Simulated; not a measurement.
# CaTl3: convergence and cost

The task, for CaTl3: see how the mixing step moves the results, then test the length of the Broyden history.

Program: an electronic-structure code. Level of theory: DFT PBE, scalar-relativistic, plane waves, PAW. These are calculated values, not measurements.

### 1 The system as given

Symmetry: Pm-3m, No. 221, cubic system. Conventional cell: a = 4.794 Å, b = 4.794 Å, c = 4.794 Å, α = 90.00°, β = 90.00°, γ = 90.00°. Ca (site symmetry m-3m) is surrounded by 12 Tl at 3.39 Å. Tl (site symmetry 4/mmm) has 4 Ca at 3.39 Å and 8 Tl at 3.39 Å as nearest neighbours.

Structure file:

```
CELL_PARAMETERS angstrom
4.79400 0.00000 0.00000
0.00000 4.79400 0.00000
0.00000 0.00000 4.79400
ATOMIC_POSITIONS crystal
Ca 0.00000 0.00000 0.00000
Tl 0.00000 0.50000 0.50000
Tl 0.50000 0.00000 0.50000
Tl 0.50000 0.50000 0.00000
```

The structure comes from the Crystallography Open Database; it is used as listed.

### 2 The base run, which the others are set against

input.yaml reads:

```yaml
crystal:
  lattice:
    - [4.794, 0.0, 0.0]
    - [0.0, 4.794, 0.0]
    - [0.0, 0.0, 4.794]
  atoms:
    - { symbol: Ca, position: [0.0, 0.0, 0.0] }
    - { symbol: Tl, position: [0.0, 0.5, 0.5] }
    - { symbol: Tl, position: [0.5, 0.0, 0.5] }
    - { symbol: Tl, position: [0.5, 0.5, 0.0] }
basis:
  ecutwfc: 420
kpoints:
  mp_grid: { grid: [10, 10, 10] }
hamiltonian:
  xc: pbe
scf:
  occupations: { method: gaussian, width: 0.1 }
output:
  forces: true
  stress: true
  eigenvalues: true
  populations: true
```

It was run beforehand and gave: -9037.5549 eV/atom at zero smearing, pressure 2.09 GPa, largest force 0.000 eV/Å, no gap on the mesh, in 6 SCF cycles and 7.1 s.

### 3 Mixing step: 0.02

input.yaml, as its differences from that of step 2:

```diff
@@ -18,2 +18,6 @@
   occupations: { method: gaussian, width: 0.1 }
+  mixing: { beta: 0.02 }
+  max_iter: 120
+  lower_state_search: "off"
+  initial_density: { chi_scale: 0, normalization: atom }
 output:
@@ -22,2 +26 @@
   eigenvalues: true
-  populations: true
```

Log (excerpt; [...] marks lines left out):

```text
Warning: RAYON_NUM_THREADS=2 ignored (pool sized by the plan → 2); use --threads N
[...]
Pseudopotentials: kind: paw
Pseudopotential: Ca, paw, valence charge 10, recommended cutoff 420 eV (normal), Ca.paw
Pseudopotential: Tl, paw, valence charge 13, recommended cutoff 420 eV (normal), Tl.paw
Functional definition: PBE
[...]
Crystal: 4 atoms, lattice volume = 110.178 Å³
Basis set: ecut = 420 eV, 2109 PW (Γ), exchange–correlation on 72×72×72 points (8 copies of the dense FFT grid, shifted against one another)
Bands: 30, of which v1, the nominal top of the filled ones, is band 25 counted from 1 (24 counted from 0)
Symmetry: 48 space group operations
Space group: Pm-3m (ITA 221), of the structure as read, at distance tolerance 4.8e-5 Å
k-points: 56 of 1000
[...]
SCF iter   1: F=—  HF=-36150.430637 eV  |F-HF|=—  |Δ(HF+E_count)|=         —  Δρ=1.93e-2  dr2=6.70e-1  ethr=3.10e-3  ⟨swp⟩=8.1  Hψ=7772  notcnv=0
[...]
SCF iter   9: F=-36150.224895 eV  HF=-36150.224895 eV  |F-HF|=7.92e-9  |Δ(HF+E_count)|=   1.52e-8  Δρ=2.78e-6  dr2=2.42e-8  ethr=2.04e-10  ⟨swp⟩=7.9  Hψ=7521  notcnv=0
[...]
SCF converged after 9 iterations
Free energy (F): -36150.224895 eV
[...]
E sigma→0 (E₀):  -36150.219499 eV
Entropy (-TS):   -0.010792 eV (-2.698 meV/atom)
Fermi energy:    10.355119 eV
[...]
--- Forces (eV/Å), atoms counted from 1 ---
  atom   1  Ca    -0.00000000    -0.00000000     0.00000000
  atom   2  Tl     0.00000000    -0.00000000    -0.00000000
  atom   3  Tl     0.00000000    -0.00000000     0.00000000
  atom   4  Tl     0.00000000    -0.00000000     0.00000000
[...]
--- Stress (GPa, compression-positive) ---
        2.094565       0.000000       0.000000
       -0.000000       2.094565       0.000000
       -0.000000      -0.000000       2.094565
  P = ⅓ Tr σ = 2.0946 GPa (20.946 kbar)
--- Band table (eV; the first three rows and the last of 56) ---
[...]
```

Run time: 7.4 s. Hardware: 2 threads of an Arm CPU, shared host; peak memory 0.42 GiB.

This run gives -9037.5549 eV/atom at zero smearing, pressure 2.09 GPa and no gap on the mesh.

### 4 Mixing step: 0.1

input.yaml, as its differences from that of step 3:

```diff
@@ -18,3 +18,3 @@
   occupations: { method: gaussian, width: 0.1 }
-  mixing: { beta: 0.02 }
+  mixing: { beta: 0.1 }
   max_iter: 120
```

Log (excerpt; [...] marks lines left out):

```text
Warning: RAYON_NUM_THREADS=2 ignored (pool sized by the plan → 2); use --threads N
[...]
[... 4 set-up lines as earlier in the session ...]
[...]
Crystal: 4 atoms, lattice volume = 110.178 Å³
Basis set: ecut = 420 eV, 2109 PW (Γ), exchange–correlation on 72×72×72 points (8 copies of the dense FFT grid, shifted against one another)
Bands: 30, of which v1, the nominal top of the filled ones, is band 25 counted from 1 (24 counted from 0)
[... 2 set-up lines as earlier in the session ...]
k-points: 56 of 1000
[...]
SCF iter   1: F=—  HF=-36150.430637 eV  |F-HF|=—  |Δ(HF+E_count)|=         —  Δρ=1.93e-2  dr2=6.70e-1  ethr=3.10e-3  ⟨swp⟩=8.1  Hψ=7772  notcnv=0
[...]
SCF iter   8: F=-36150.224895 eV  HF=-36150.224895 eV  |F-HF|=2.74e-8  |Δ(HF+E_count)|=   8.68e-8  Δρ=5.48e-6  dr2=7.90e-8  ethr=2.04e-10  ⟨swp⟩=6.4  Hψ=7793  notcnv=0
[...]
SCF converged after 8 iterations
Free energy (F): -36150.224895 eV
[...]
E sigma→0 (E₀):  -36150.219499 eV
Entropy (-TS):   -0.010792 eV (-2.698 meV/atom)
Fermi energy:    10.355083 eV
[...]
--- Forces (eV/Å), atoms counted from 1 ---
  atom   1  Ca    -0.00000000     0.00000000    -0.00000000
  atom   2  Tl     0.00000000    -0.00000000    -0.00000000
  atom   3  Tl     0.00000000    -0.00000000    -0.00000000
  atom   4  Tl    -0.00000000    -0.00000000     0.00000000
[...]
--- Stress (GPa, compression-positive) ---
        2.094408      -0.000000       0.000000
       -0.000000       2.094408       0.000000
        0.000000       0.000000       2.094408
  P = ⅓ Tr σ = 2.0944 GPa (20.944 kbar)
--- Band table (eV; the first three rows and the last of 56) ---
[...]
```

Wall time 6.7 s (2 threads of an Arm CPU, shared host); peak memory 0.42 GiB.

Read-out: -9037.5549 eV/atom at zero smearing, pressure 2.09 GPa and no gap on the mesh.

### 5 Mixing step set to 0.6

input.yaml, as its differences from that of step 4:

```diff
@@ -18,3 +18,3 @@
   occupations: { method: gaussian, width: 0.1 }
-  mixing: { beta: 0.1 }
+  mixing: { beta: 0.6 }
   max_iter: 120
```

Log (excerpt; [...] marks lines left out):

```text
Warning: RAYON_NUM_THREADS=2 ignored (pool sized by the plan → 2); use --threads N
[...]
[... 4 set-up lines as earlier in the session ...]
[...]
Crystal: 4 atoms, lattice volume = 110.178 Å³
Basis set: ecut = 420 eV, 2109 PW (Γ), exchange–correlation on 72×72×72 points (8 copies of the dense FFT grid, shifted against one another)
Bands: 30, of which v1, the nominal top of the filled ones, is band 25 counted from 1 (24 counted from 0)
[... 2 set-up lines as earlier in the session ...]
k-points: 56 of 1000
[...]
SCF iter   1: F=—  HF=-36150.430637 eV  |F-HF|=—  |Δ(HF+E_count)|=         —  Δρ=1.93e-2  dr2=6.70e-1  ethr=3.10e-3  ⟨swp⟩=8.1  Hψ=7772  notcnv=0
[...]
SCF iter   7: F=-36150.224895 eV  HF=-36150.224895 eV  |F-HF|=6.04e-10  |Δ(HF+E_count)|=   1.97e-7  Δρ=7.49e-6  dr2=6.94e-8  ethr=2.04e-10  ⟨swp⟩=6.6  Hψ=7889  notcnv=0
[...]
SCF converged after 7 iterations
Free energy (F): -36150.224895 eV
[...]
E sigma→0 (E₀):  -36150.219499 eV
Entropy (-TS):   -0.010792 eV (-2.698 meV/atom)
Fermi energy:    10.355090 eV
[...]
--- Forces (eV/Å), atoms counted from 1 ---
  atom   1  Ca    -0.00000000     0.00000000    -0.00000000
  atom   2  Tl     0.00000000     0.00000000     0.00000000
  atom   3  Tl    -0.00000000    -0.00000000    -0.00000000
  atom   4  Tl     0.00000000     0.00000000     0.00000000
[...]
--- Stress (GPa, compression-positive) ---
        2.094428       0.000000      -0.000000
        0.000000       2.094428      -0.000000
       -0.000000       0.000000       2.094428
  P = ⅓ Tr σ = 2.0944 GPa (20.944 kbar)
--- Band table (eV; the first three rows and the last of 56) ---
[...]
```

It took 6.1 s on 2 threads of an Arm CPU, shared host; peak memory 0.42 GiB.

Result: -9037.5549 eV/atom at zero smearing, pressure 2.09 GPa and no gap on the mesh.

### 6 Mixing step set to 0.8

input.yaml, as its differences from that of step 5:

```diff
@@ -18,3 +18,3 @@
   occupations: { method: gaussian, width: 0.1 }
-  mixing: { beta: 0.6 }
+  mixing: { beta: 0.8 }
   max_iter: 120
```

Log (excerpt; [...] marks lines left out):

```text
Warning: RAYON_NUM_THREADS=2 ignored (pool sized by the plan → 2); use --threads N
[...]
[... 4 set-up lines as earlier in the session ...]
[...]
Crystal: 4 atoms, lattice volume = 110.178 Å³
Basis set: ecut = 420 eV, 2109 PW (Γ), exchange–correlation on 72×72×72 points (8 copies of the dense FFT grid, shifted against one another)
Bands: 30, of which v1, the nominal top of the filled ones, is band 25 counted from 1 (24 counted from 0)
[... 2 set-up lines as earlier in the session ...]
k-points: 56 of 1000
[...]
SCF iter   1: F=—  HF=-36150.430637 eV  |F-HF|=—  |Δ(HF+E_count)|=         —  Δρ=1.93e-2  dr2=6.70e-1  ethr=3.10e-3  ⟨swp⟩=8.1  Hψ=7772  notcnv=0
[...]
SCF iter   8: F=-36150.224895 eV  HF=-36150.224895 eV  |F-HF|=4.87e-9  |Δ(HF+E_count)|=   3.62e-8  Δρ=2.98e-6  dr2=1.21e-8  ethr=2.04e-10  ⟨swp⟩=7.6  Hψ=6378  notcnv=0
[...]
SCF converged after 8 iterations
Free energy (F): -36150.224895 eV
[...]
E sigma→0 (E₀):  -36150.219500 eV
Entropy (-TS):   -0.010792 eV (-2.698 meV/atom)
Fermi energy:    10.355120 eV
[...]
--- Forces (eV/Å), atoms counted from 1 ---
  atom   1  Ca    -0.00000000    -0.00000000     0.00000000
  atom   2  Tl     0.00000000     0.00000000     0.00000000
  atom   3  Tl     0.00000000    -0.00000000     0.00000000
  atom   4  Tl    -0.00000000    -0.00000000    -0.00000000
[...]
--- Stress (GPa, compression-positive) ---
        2.094586       0.000000      -0.000000
       -0.000000       2.094586       0.000000
       -0.000000      -0.000000       2.094586
  P = ⅓ Tr σ = 2.0946 GPa (20.946 kbar)
--- Band table (eV; the first three rows and the last of 56) ---
[...]
```

It took 6.4 s on 2 threads of an Arm CPU, shared host; peak memory 0.42 GiB.

Result: -9037.5549 eV/atom at zero smearing, pressure 2.09 GPa and no gap on the mesh.

### 7 Mixing step: 1

input.yaml, as its differences from that of step 6:

```diff
@@ -18,3 +18,3 @@
   occupations: { method: gaussian, width: 0.1 }
-  mixing: { beta: 0.8 }
+  mixing: { beta: 1.0 }
   max_iter: 120
```

Log (excerpt; [...] marks lines left out):

```text
Warning: RAYON_NUM_THREADS=2 ignored (pool sized by the plan → 2); use --threads N
[...]
[... 4 set-up lines as earlier in the session ...]
[...]
Crystal: 4 atoms, lattice volume = 110.178 Å³
Basis set: ecut = 420 eV, 2109 PW (Γ), exchange–correlation on 72×72×72 points (8 copies of the dense FFT grid, shifted against one another)
Bands: 30, of which v1, the nominal top of the filled ones, is band 25 counted from 1 (24 counted from 0)
[... 2 set-up lines as earlier in the session ...]
k-points: 56 of 1000
[...]
SCF iter   1: F=—  HF=-36150.430637 eV  |F-HF|=—  |Δ(HF+E_count)|=         —  Δρ=1.93e-2  dr2=6.70e-1  ethr=3.10e-3  ⟨swp⟩=8.1  Hψ=7772  notcnv=0
[...]
the search or the solves at the SCF's close seem to have found levels that the self-consistency loop had missed (the run counts 1). By its estimate they hold under 1e-12 electrons; where the run keeps them, the occupations were computed again with them
[...]
SCF converged after 8 iterations
Free energy (F): -36150.224895 eV
[...]
E sigma→0 (E₀):  -36150.219500 eV
Entropy (-TS):   -0.010792 eV (-2.698 meV/atom)
Fermi energy:    10.355118 eV
[...]
--- Forces (eV/Å), atoms counted from 1 ---
  atom   1  Ca    -0.00000000     0.00000000     0.00000000
  atom   2  Tl     0.00000000     0.00000000    -0.00000000
  atom   3  Tl     0.00000000    -0.00000000    -0.00000000
  atom   4  Tl     0.00000000     0.00000000     0.00000000
[...]
--- Stress (GPa, compression-positive) ---
        2.094630       0.000000      -0.000000
       -0.000000       2.094630       0.000000
       -0.000000       0.000000       2.094630
  P = ⅓ Tr σ = 2.0946 GPa (20.946 kbar)
--- Band table (eV; the first three rows and the last of 56) ---
[...]
```

Wall time 7.7 s (2 threads of an Arm CPU, shared host); peak memory 0.43 GiB.

Result: -9037.5549 eV/atom at zero smearing, pressure 2.09 GPa and no gap on the mesh.

(Continued in part 2 of 2.)
